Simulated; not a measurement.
YCuO2: pressure against volume

YCuO2, R-3m, a = 3.532 Å, c = 17.001 Å. The structure is a Materials Project entry; whether it is the stable form wasn't checked. The program: r2SCAN, PAW, 500 eV, Γ-centred 9×9×9 mesh on 4 atoms, Gaussian smearing 0.02 eV; no spin polarisation. Shape and atoms are relaxed at each volume; pressure is positive in compression.

```
V (Å³/atom) P (GPa)
     14.391     8.72
     14.851     4.04
     15.310     0.01
     15.769        ?
     16.228    -6.41
```

Take V0 = 15.310 Å³/atom, count pressures from its P0 = 0.01 GPa, fit the third-order Birch–Murnaghan form to the other rows, and predict the missing pressure.

With the Eulerian strain f = ½[(V0/V)^(2/3) − 1] and y = (P − P0)/[3f(1 + 2f)^(5/2)], the form is the line y = B0 + 1.5 B0 (B0′ − 4) f. Rows (f, y): 0.02107, 124.3; 0.01025, 124.6; -0.01904, 123.9. Means f = 0.004093, y = 124.27; Σ(Δf)² = 0.0008613, ΣΔfΔy = 0.01110; the slope is their ratio. y = 124.2 + 12.89 f GPa, so B0 = 124.2 GPa and B0′ = 4 + 2 × (12.89)/(3 × 124.2) = 4.07. At V = 15.769, f = -0.00975, y = 124.07 and P = -3.44 GPa. The run gave -3.44 GPa, the same to the digits shown.

Wall time of the runs with 4 atoms in the input, where recorded: r2SCAN cell relaxation, 71 s; r2SCAN fixed-volume relaxation (4 runs), 76 to 84 s each. They ran on one thread (processor not recorded). Each time covers all that its run computed. The program was a development build.
